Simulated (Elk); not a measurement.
# Mo in Elk: a series of runs

One slab, Mo, is run at these levels: PBEsol, PBE; tasks: band structure, density of states.

Everything below comes from runs of Elk 11.2.3 (patched build). Logs are shortened: lines on timing, memory, paths and dates and some standing lists are left out, and cuts for length are marked.

**1. The cell of the first run**

The cell holds a slab with vacuum, 5 atoms: a = 2.721 Å, b = 2.721 Å, c = 23.887 Å, α = 90.00°, β = 90.00°, γ = 109.47°.

**2. Band structure, PBEsol (the (1 1 0) slab of Mo, cut from the database cell, not relaxed)**

elk.in

```
tasks
  0
  21
  33
  43
  53

xctype
  22

rgkmax
  8.0

gmaxvr
  14.0

lmaxapw
  9

lmaxo
  8

nrmtscf
  1.5

nempty
  8

epspot
  1e-06

epsengy
  1e-05

maxscl
  120

stype
  3

swidth
  0.001837466

tforce
  .true.

plot1d
  12 80
  0.0 0.0 0.0
  0.375 0.375 0.0
  0.0 0.5 0.0
  0.0 0.5 0.5
  0.375 0.375 0.5
  0.0 0.0 0.5
  0.0 0.0 0.0
  -0.5 0.5 0.0
  -0.375 0.625 0.0
  -0.375 0.625 0.5
  -0.5 0.5 0.5
  -0.5 0.5 0.0

plot3d
  0 0 0
  1 0 0
  0 1 0
  0 0 1
  10 10 86

tshift
  .false.

sppath
  './'

avec
  5.14204270824 0.00000000000 0.00000000000
  -1.71401423608 4.84796435753 0.00000000000
  0.00000000000 0.00000000000 45.13973303044

atoms
  1
  'Mo.in'
  5
  0.5000000000 0.5000000000 0.3139793921   0.000 0.000 0.000
  0.0000000000 0.0000000000 0.4069896960   0.000 0.000 0.000
  0.5000000000 0.5000000000 0.5000000000   0.000 0.000 0.000
  0.0000000000 0.0000000000 0.5930103040   0.000 0.000 0.000
  0.5000000000 0.5000000000 0.6860206079   0.000 0.000 0.000

ngridk
  7 7 1
```

Mo.in

```
 'Mo'                                       : spsymb
 'molybdenum'                               : spname
  -42.0000                                  : spzn
   174887.9214                              : spmass
  0.308607E-06    2.4600    48.6428    600    : rminsp, rmt, rmaxsp, nrmt
  15                                        : nstsp
   1   0   1   2.00000  T                   : nsp, lsp, ksp, occsp, spcore
   2   0   1   2.00000  T
   2   1   1   2.00000  T
   2   1   2   4.00000  T
   3   0   1   2.00000  T
   3   1   1   2.00000  T
   3   1   2   4.00000  T
   3   2   2   4.00000  T
   3   2   3   6.00000  T
   4   0   1   2.00000  F
   4   1   1   2.00000  F
   4   1   2   4.00000  F
   4   2   2   3.00000  F
   4   2   3   2.00000  F
   5   0   1   1.00000  F
   1                                        : apword
    0.1500   0  F                           : apwe0, apwdm, apwve
   0                                        : nlx
   6                                        : nlorb
   0   2                                    : lorbl, lorbord
    0.1500   0  F                           : lorbe0, lorbdm, lorbve
    0.1500   1  F
   1   2                                    : lorbl, lorbord
    0.1500   0  F                           : lorbe0, lorbdm, lorbve
    0.1500   1  F
   2   2                                    : lorbl, lorbord
    0.1500   0  F                           : lorbe0, lorbdm, lorbve
    0.1500   1  F
   0   2                                    : lorbl, lorbord
    0.1500   0  F                           : lorbe0, lorbdm, lorbve
   -2.3643   0  T
   1   2                                    : lorbl, lorbord
    0.1500   0  F                           : lorbe0, lorbdm, lorbve
   -1.3863   0  T
   2   2                                    : lorbl, lorbord
    0.1500   0  F                           : lorbe0, lorbdm, lorbve
   -0.1404   0  T
```

Potentials or basis: APW+lo.

The run is started by

```sh
> OMP_NUM_THREADS=8 elk
```

INFO.OUT:

```text
┌─────────────────────────┐
│ Elk code version 11.2.3 │
└─────────────────────────┘

All units are atomic (Hartree, Bohr, etc.)

┌─────────────────────────────────────────────────┐
│ Ground-state run starting from atomic densities │
└─────────────────────────────────────────────────┘

Lattice vectors :
   5.142042708       0.000000000       0.000000000
  -1.714014236       4.847964358       0.000000000
   0.000000000       0.000000000       45.13973303

Reciprocal lattice vectors :
   1.221923983      0.4320153673      -0.000000000
   0.000000000       1.296046102       0.000000000
   0.000000000      -0.000000000      0.1391941176

Unit cell volume      :    1125.263116
Brillouin zone volume :   0.2204375224

Muffin-tin inner radius fraction :   0.1000000000E-01

Nuclei treated as point charges

Species : 1 (Mo)
 parameters loaded from : Mo.in
 name : molybdenum
 nuclear charge    :   -42.00000000
 electronic charge :    42.00000000
 atomic mass :    174887.9214
 muffin-tin radius :    2.460000000
 number of radial points in muffin-tin :    897
 inner part over the whole radius :   0.9854190366E-02
 number on inner part of muffin-tin    :    643
 approximate nuclear radius :   0.8334154960E-04
 number of mesh points to nuclear radius :    331
 atomic positions (lattice), magnetic fields (Cartesian) :
  1 :   0.50000000  0.50000000  0.31397939    0.00000000  0.00000000  0.00000000
  2 :   0.00000000  0.00000000  0.40698970    0.00000000  0.00000000  0.00000000
  3 :   0.50000000  0.50000000  0.50000000    0.00000000  0.00000000  0.00000000
  4 :   0.00000000  0.00000000 -0.40698970    0.00000000  0.00000000  0.00000000
  5 :   0.50000000  0.50000000 -0.31397939    0.00000000  0.00000000  0.00000000

Total number of atoms per unit cell :    5
Total muffin-tin volume :    311.7912585
 ratio of muffin-tin to unit cell volume :   0.2770829808

Spin treatment :
 spin-unpolarised

Number of Bravais lattice symmetries :    8
Number of crystal symmetries         :    8
Crystal has inversion symmetry
Real symmetric eigensolver will be used

k-point grid :      7     7     1
k-point offset :    0.000000000       0.000000000       0.000000000
k-point set is reduced with full crystal symmetry group
Total number of k-points :       16

Muffin-tin radius times maximum |G+k| :    8.000000000
 using average radius
Maximum |G+k| for APW functions       :    3.252032520
Maximum (1/2)|G+k|²                   :    5.287857757
Maximum |G| for potential and density :    14.00000000
Constant for pseudocharge density :    9
 order of it for each species :   16
 order of it for pair densities of each species (exact exchange by exxq0 0: 18) :   13
Radial integration step length :    1

G-vector grid sizes :     24    24   210
Number of G-vectors :    52215

Maximum angular momentum used for
 APW functions            :    9
 outer part of muffin-tin :    8
 inner part of muffin-tin :    2

Total nuclear charge    :   -210.0000000
Total core charge       :    140.0000000
Total valence charge    :    70.00000000
Total excess charge     :    0.000000000
Total electronic charge :    210.0000000

Effective Wigner radius, rₛ :    1.085547238

Number of empty states         :     40
Total number of valence states :     76
Total number of core states    :    140

Third-order local-orbitals added for an l without core states : T
Total number of local-orbitals :     90

Exchange-correlation functional :     22     0     0
 PBEsol, Phys. Rev. Lett. 100, 136406 (2008)
 gradient requirement :    1
 generalised gradient approximation (GGA)
[... 18 lines left out ...]

Energies :
 Fermi                       :     0.23535527111508E-01
 sum of occupied eigenvalues :     -12093.811978092
 electron kinetic            :      20954.277994298
 core electron kinetic       :      20494.357199919
 Coulomb                     :     -40591.991423753
 Coulomb potential           :     -32139.328904238
 nuclear-nuclear             :      9683.1640752081
 electron-nuclear            :     -68447.215891385
 Madelung                    :     -24522.326971634
 xc potential                :     -908.76106815289
 exchange                    :     -595.14739586874
 correlation                 :     -12.437225849954
 electron entropic           :    -0.15375452093383E-02
 total energy                :     -20245.299588718

Density of states at Fermi energy :    137.8807697
 (states/Hartree/unit cell)

Estimated indirect band gap :   0.2487650800E-02
 from k-point 5 to k-point 7
Estimated direct band gap   :   0.1495869956E-01
 at k-point 12

Charges :
 core                        :    140.0000000
 valence                     :    70.00000000
 interstitial                :    9.906716693
 muffin-tins (core leakage)
  species : 1 (Mo)
   atom 1                    :    39.61851588     ( -0.1145664577E-06)
   atom 2                    :    40.27267934     ( -0.9538912593E-07)
   atom 3                    :    40.31089286     ( -0.9520998034E-07)
   atom 4                    :    40.27267934     ( -0.9538912593E-07)
   atom 5                    :    39.61851588     ( -0.1145664577E-06)
 total in muffin-tins        :    200.0932833
 total calculated charge     :    209.9996142
 total charge                :    210.0000000
 error                       :   0.3858249737E-03

┌─────────────────┐
│ Loop number : 2 │
└─────────────────┘

Energies :
 Fermi                       :     0.26629667367940E-01
 sum of occupied eigenvalues :     -12092.761004521
 electron kinetic            :      20955.269744369
 core electron kinetic       :      20494.677377252
 Coulomb                     :     -40592.501378293
 Coulomb potential           :     -32178.393539557
 nuclear-nuclear             :      9683.1640752081
 electron-nuclear            :     -68409.159254668
 Madelung                    :     -24503.304608515
 xc potential                :     -869.63720933247
 exchange                    :     -595.12830658518
 correlation                 :     -12.435029783536
 electron entropic           :    -0.13409783713879E-02
 total energy                :     -20244.796311272

Density of states at Fermi energy :    118.3563228
 (states/Hartree/unit cell)

Estimated indirect band gap :   0.1205697110E-02
 from k-point 1 to k-point 7
Estimated direct band gap   :   0.1959148185E-02
 at k-point 7

Charges :
 core                        :    140.0000000
 valence                     :    70.00000000
 interstitial                :    9.949819164
 muffin-tins (core leakage)
  species : 1 (Mo)
   atom 1                    :    39.75198504     ( -0.1168097619E-06)
   atom 2                    :    40.18140616     ( -0.9679373036E-07)
   atom 3                    :    40.18339843     ( -0.9652994137E-07)
   atom 4                    :    40.18140616     ( -0.9679373036E-07)
   atom 5                    :    39.75198504     ( -0.1168097619E-06)
 total in muffin-tins        :    200.0501808
 total calculated charge     :    209.9996405
 total charge                :    210.0000000
 error                       :   0.3595465002E-03

RMS change in Kohn-Sham potential (target) :   0.3389246233     (  0.1000000000E-05)
Absolute change in total energy (target)   :   0.5032774464     (  0.1000000000E-04)

[... 19 loops left out; their totals and residuals stand in TOTENERGY.OUT and RMSDVS.OUT ...]

┌──────────────────┐
│ Loop number : 22 │
└──────────────────┘

Energies :
 Fermi                       :     0.13586704424163
 sum of occupied eigenvalues :     -12080.544130090
 electron kinetic            :      20978.496788703
 core electron kinetic       :      20496.094314021
 Coulomb                     :     -40607.084167672
 Coulomb potential           :     -32259.676909424
 nuclear-nuclear             :      9683.1640752081
 electron-nuclear            :     -68357.566500990
 Madelung                    :     -24477.245712960
 xc potential                :     -799.36400936907
 exchange                    :     -596.06055148733
 correlation                 :     -12.426178202609
 electron entropic           :    -0.18198711235647E-02
 total energy                :     -20237.075928530

Density of states at Fermi energy :    168.6575864
 (states/Hartree/unit cell)

Estimated indirect band gap :   0.1428455441E-02
 from k-point 13 to k-point 7
Estimated direct band gap   :   0.1053770912E-01
 at k-point 13

Charges :
 core                        :    140.0000000
 valence                     :    70.00000000
 interstitial                :    9.319391054
 muffin-tins (core leakage)
  species : 1 (Mo)
   atom 1                    :    40.06157870     ( -0.1847281759E-06)
   atom 2                    :    40.18159449     ( -0.1776206986E-06)
   atom 3                    :    40.19426255     ( -0.1761157336E-06)
   atom 4                    :    40.18159449     ( -0.1776206986E-06)
   atom 5                    :    40.06157870     ( -0.1847281759E-06)
 total in muffin-tins        :    200.6806089
 total calculated charge     :    209.9996896
 total charge                :    210.0000000
 error                       :   0.3104326574E-03

RMS change in Kohn-Sham potential (target) :   0.3462393540E-06 (  0.1000000000E-05)
Absolute change in total energy (target)   :   0.6261663657E-05 (  0.1000000000E-04)

Convergence targets achieved

┌──────────────────┐
│ Loop number : 23 │
└──────────────────┘

Energies :
 Fermi                       :     0.13586695126072
 sum of occupied eigenvalues :     -12080.544147882
 electron kinetic            :      20978.496775872
 core electron kinetic       :      20496.094307683
 Coulomb                     :     -40607.084168192
 Coulomb potential           :     -32259.676856911
 nuclear-nuclear             :      9683.1640752081
 electron-nuclear            :     -68357.566554630
 Madelung                    :     -24477.245739737
 xc potential                :     -799.36406684324
 exchange                    :     -596.06055157412
 correlation                 :     -12.426178204542
 electron entropic           :    -0.18198709420959E-02
 total energy                :     -20237.075941969

Density of states at Fermi energy :    168.6575601
 (states/Hartree/unit cell)

Estimated indirect band gap :   0.1428467145E-02
 from k-point 13 to k-point 7
Estimated direct band gap   :   0.1053771682E-01
 at k-point 13

Charges :
 core                        :    140.0000000
 valence                     :    70.00000000
 interstitial                :    9.319390815
 muffin-tins (core leakage)
  species : 1 (Mo)
   atom 1                    :    40.06157869     ( -0.1847295756E-06)
   atom 2                    :    40.18159437     ( -0.1776206453E-06)
   atom 3                    :    40.19426308     ( -0.1761183555E-06)
   atom 4                    :    40.18159437     ( -0.1776206453E-06)
   atom 5                    :    40.06157869     ( -0.1847295756E-06)
 total in muffin-tins        :    200.6806092
 total calculated charge     :    209.9996896
 total charge                :    210.0000000
 error                       :   0.3104326605E-03

┌──────────────────────────────┐
│ Self-consistent loop stopped │
└──────────────────────────────┘

Wrote STATE.OUT

Warning : forces can be off the total's slope at a low rgkmax or by a GGA

Forces :
 species :    1 (Mo)
  atom :    1
   Hellmann-Feynman          :     0.00000000    0.00000000   -0.30178801
   IBS                       :     0.00000000    0.00000000    0.31507610
   total force               :     0.00000000    0.00000000    0.01328809
   total magnitude           :     0.01328809
  atom :    2
   Hellmann-Feynman          :    -0.00000000    0.00000000   -0.09789714
   IBS                       :     0.00000000   -0.00000000    0.08450519
   total force               :     0.00000000    0.00000000   -0.01339194
   total magnitude           :     0.01339194
  atom :    3
   Hellmann-Feynman          :     0.00000000    0.00000000    0.00000000
   IBS                       :     0.00000000    0.00000000    0.00000000
   total force               :     0.00000000    0.00000000    0.00000000
   total magnitude           :     0.00000000
  atom :    4
   Hellmann-Feynman          :     0.00000000    0.00000000    0.09789714
   IBS                       :     0.00000000    0.00000000   -0.08450519
   total force               :     0.00000000    0.00000000    0.01339194
   total magnitude           :     0.01339194
  atom :    5
   Hellmann-Feynman          :     0.00000000    0.00000000    0.30178801
   IBS                       :     0.00000000    0.00000000   -0.31507610
   total force               :     0.00000000    0.00000000   -0.01328809
   total magnitude           :     0.01328809
```

Run time: 43 s. Hardware: 8 threads of Arm Neoverse V2, shared host; peak memory 0.58 GiB.

What came out:

```yaml
Free_energy: -550678.8899 eV
Largest_force: 0.689 eV/Å
Band_gap_along_the_path: none (metal or under the smearing width)
Work_function: 4.81 eV
Density_of_states_at_the_Fermi_level: 6.20 states/eV per cell
```

Forces in eV/Å, atoms in the order of the input:
```
Mo   0.000  0.000  0.683
Mo   0.000  0.000 -0.689
Mo   0.000  0.000  0.000
Mo   0.000  0.000  0.689
Mo   0.000  0.000 -0.683
```

Levels at the corners of the path, in eV from the Fermi level:
| point | band 32 | band 33 | band 34 | band 35 | band 36 | band 37 | band 38 | band 39 |
| --- | --- | --- | --- | --- | --- | --- | --- | --- |
| Γ | -1.46 | -1.37 | -1.05 | -0.81 | -0.06 | 0.35 | 1.09 | 1.28 |
| X | -1.57 | -0.79 | 0.23 | 0.42 | 0.43 | 1.72 | 1.86 | 1.93 |
| S | -0.71 | -0.10 | 0.90 | 1.45 | 1.48 | 1.48 | 1.74 | 1.78 |
| R | -0.71 | -0.11 | 0.90 | 1.45 | 1.48 | 1.49 | 1.74 | 1.78 |
| A | -1.57 | -0.79 | 0.23 | 0.42 | 0.43 | 1.72 | 1.86 | 1.93 |
| Z | -1.46 | -1.37 | -1.04 | -0.81 | -0.06 | 0.35 | 1.09 | 1.28 |
| Γ | -1.46 | -1.37 | -1.05 | -0.81 | -0.06 | 0.35 | 1.09 | 1.28 |
| Y | -0.41 | 0.57 | 0.57 | 0.80 | 1.34 | 1.46 | 1.81 | 2.54 |
| X1 | -1.57 | -0.79 | 0.23 | 0.42 | 0.43 | 1.72 | 1.86 | 1.93 |
| A1 | -1.57 | -0.79 | 0.23 | 0.42 | 0.43 | 1.72 | 1.86 | 1.93 |
| T | -0.41 | 0.57 | 0.57 | 0.80 | 1.34 | 1.46 | 1.81 | 2.54 |
| Y | -0.41 | 0.57 | 0.57 | 0.80 | 1.34 | 1.46 | 1.81 | 2.54 |

Caveat: levels beside a vacuum are less certain in this program; with lmaxo under 10 this program's forces and energies of distorted or low-symmetry cells aren't converged; forces at this basis size can be off by some per cent.

(Continued in part 2 of 2.)
